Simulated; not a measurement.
# Relaxing TaBiO4

The calculation used DFT PBE, scalar-relativistic, plane waves, PAW. Cutoff 420 eV, Γ-centred k mesh, Gaussian smearing, no spin polarisation in the final step.

The start is a database structure of TaBiO4, space group Cmcm (No. 63).

```xyz
12
Lattice="1.9623 -7.5312 0.0000 1.9623 7.5312 0.0000 0.0000 0.0000 5.6348" Properties=species:S:1:pos:R:3 pbc="T T T"
Ta    1.9623   -6.2976    1.4087
Ta    1.9623    6.2976    4.2261
Bi    1.9623   -2.7368    1.4087
Bi    1.9623    2.7368    4.2261
O     0.0000    0.0000    0.0000
O     0.0000    0.0000    2.8174
O     1.9623    1.6644    1.4087
O     1.9623   -1.6644    4.2261
O     1.9623   -4.8757    2.7442
O     1.9623    4.8757    5.5616
O     1.9623    4.8757    2.8907
O     1.9623   -4.8757    0.0733
```

Steps on the 4×4×4 mesh (12 atoms). 8 of 9 steps are shown, and the free energy counts from the last. Trial steps that were taken back and renewals of the plane-wave basis can be among the rows.

| step | ΔF (meV/atom) | V (Å³/atom) | P (GPa) | largest force component (eV/Å) |
| --- | --- | --- | --- | --- |
| 1 | 165.1 | 13.88 | 9.59 | 2.599 |
| 2 | 25.2 | 14.07 | 2.67 | 1.597 |
| 3 | 8.7 | 14.55 | -2.12 | 0.778 |
| 4 | 5.3 | 14.45 | 0.59 | 0.965 |
| 5 | 6.7 | 14.61 | 1.01 | 0.289 |
| 6 | 3.4 | 14.54 | -0.06 | 0.026 |
| 7 | 0.1 | 14.54 | 0.30 | 0.026 |
| 9 | 0.0 | 14.58 | 0.10 | 0.011 |

A final relaxation ran on a 8×8×6 mesh. The relaxed crystal, Cmcm (No. 63):

```cif
data_structure
_symmetry_space_group_name_H-M 'Cmcm'
_symmetry_Int_Tables_number 63
_cell_length_a 3.9411
_cell_length_b 15.5978
_cell_length_c 5.6974
_cell_angle_alpha 90.000
_cell_angle_beta 90.000
_cell_angle_gamma 90.000
_cell_volume 350.23
loop_
_atom_site_label
_atom_site_type_symbol
_atom_site_symmetry_multiplicity
_atom_site_Wyckoff_symbol
_atom_site_fract_x
_atom_site_fract_y
_atom_site_fract_z
_atom_site_occupancy
Ta1 Ta 4 c 0.50000 0.58334 0.25000 1
Bi1 Bi 4 c 0.50000 0.80302 0.25000 1
O1 O 4 a 0.00000 0.00000 0.00000 1
O2 O 4 c 0.00000 0.59374 0.25000 1
O3 O 8 f 0.50000 0.68633 0.48713 1
```

For TaBiO4, the volume per atom is 14.59 Å³ and the density is 8.61 g/cm³. The energy over the elements is -2.215 eV/atom and the gap on the 8×8×6 mesh is 2.30 eV.

Energies over the elements count from the elements' standard structures at the same level (O₂ as a molecule), with no empirical corrections.

The final run used a 8×8×6 mesh on its 12-atom cell and 0.02 eV smearing. Spin–orbit coupling is left out.

Symmetry constrained the relaxation, so the result can be a saddle point.

Cost: 3 runs of about 9 core-minutes in all, on Arm Neoverse V1 (shared hosts).